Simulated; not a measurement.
## Reading a calculation: MgCl₂

Computed with an electronic-structure code (plane waves, PAW, 420 eV cutoff): PBEsol, scalar-relativistic, no spin polarisation, 10×10×6 k-mesh, Gaussian smearing of 0.05 eV. The datasets are the program's generated set soft_2.

The chain of runs began from a cell as deposited in COD, expanded in volume. The relaxation kept the space group but changed the cell's proportions, one axis by 5 % at equal volume, so the results may not describe the measured structure. The database's entry of this formula in the relaxed cell's space group, P-3m1, has axes of 3.641 × 3.641 × 5.927 Å and 22.68 Å³/atom (1982), the relaxed one 3.620 × 3.620 × 6.323 Å and 23.92.

The relaxed structure (symmetry read at 0.01 Å). Symmetry: P-3m1, No. 164, trigonal system. Conventional cell: a = 3.620 Å, b = 3.620 Å, c = 6.323 Å, α = 90.00°, β = 90.00°, γ = 120.00°. Mg (site symmetry -3m) has 6 Cl at 2.50 Å as nearest neighbours. Cl (site symmetry 3m) is surrounded by 3 Mg at 2.50 Å. (Neighbours are counted to 15 % beyond the shortest distance.)

Should it be a metal or an insulator?

Formal charges Mg²⁺, Cl⁻ balance and leave closed shells on every ion, so a band insulator is expected, and the gap is 5.63 eV.

What kind of gap is it?

It is indirect by only 0.03 eV, as good as direct: 5.63 eV. Within 0.6 eV of the edges the projected states are 100 % Cl 3p at the top of the valence band and 68 % Mg 3s at the bottom of the conduction band. Crossing the gap moves an electron from the anion's filled p shell to the metal's empty orbitals, as in ionic insulators.

What fixes the bond lengths?

Shannon's ionic radii give a check on the bond lengths: Mg²⁺ with 6 neighbours 0.72 Å + Cl⁻ 1.81 Å (six-fold value) = 2.53 Å against a computed mean of 2.50 Å. Sums and bonds agree within 3 %, so ion sizes set the bond lengths.

All results together:

* Volume: 23.92 Å³/atom
* Band gap: 5.63 eV
* Smallest direct gap: 5.66 eV
* Formation energy from the elements (0 K, uncorrected): -1.94 eV/atom

Kohn–Sham gaps of semilocal functionals lie under measured ones, often by a third or more. The structure is built of weakly bound layers, and this functional has no dispersion term, so their spacing and all that hangs on it (volume, the soft elastic constants, low modes, dielectric constants) are poorly given.

Time and hardware: the PBEsol single point behind this (3 atoms in its input) took 9.6 s on 4 threads (processor not recorded). The command was `dft run input.yaml --threads 4 --pin off --max-ram 4096MiB --backend cpu --events-out ev --progress --plain --runs-dir out`. The program was a development build.
